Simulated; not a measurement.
**P₃Ir: field gradients at two levels of theory**

Cell: a computed structure from the Materials Project (it need not be an observed phase), atoms as given.

Space group Im-3 (No. 204); a = 8.0437 Å.

```csv
site,Wyckoff,site symmetry,x,y,z
P,24g,m..,0.6455,0.0000,0.1388
Ir,8c,.-3.,0.7500,0.2500,0.2500
```

One atom of each set is listed; the run and its k-mesh use a cell of 16 atoms with edges of 6.97, 6.97, 6.97 Å.

First run. Method: Kohn–Sham DFT, PBE, plane waves and PAW, scalar-relativistic, 420 eV cutoff, Γ-centred 6×6×6 k-points, Fermi–Dirac smearing 0.05 eV.

```csv
site,V_zz (10²¹ V/m²),η
P,-5.97,0.66
Ir,-5.07,0.00
```

Second run. The same atoms and settings, except that the functional is r2SCAN and the cutoff is 500 eV.

Question: Given the first result, estimate the second.

Answer: 

```json
{"site": "P", "V_zz": "-6.25", "η": "0.69", "change of V_zz": "-0.28"}
{"site": "Ir", "V_zz": "-4.31", "η": "0.00", "change of V_zz": "+0.76"}
```

The largest change of V_zz is on Ir, from -5.07 to -4.31. In per cent, |V_zz| changes by +5 on P, -15 on Ir (all sites that start above 2). The first run finds no gap above 0.1 eV, the second does.

Spin–orbit coupling is left out, which by the program's warning shifts gradients at and beside heavy atoms such as Ir by some per cent, and by up to a factor of two.
For the first run: The run finds no gap above 0.1 eV (a metal, or nearly one), so the gradients can move by 10 % or more with the k-mesh.
For the second run: With a gap of 0.3 eV under a smearing of 0.05 eV the band edges are partly filled, so small gradients can hang on the smearing and the k-mesh.

Time and hardware: of two timed runs behind this (inputs of 16 atoms), the shorter took 28 s of wall time and the longer 54 s, on one thread of Intel Xeon Platinum 8375C (Ice Lake). Launch command: `dft run input.yaml --threads 1 --pin off --max-ram 2560MiB --backend cpu --events-out ev --progress --plain --runs-dir out`. The hosts were shared, so the times are rough. The program was a development build.
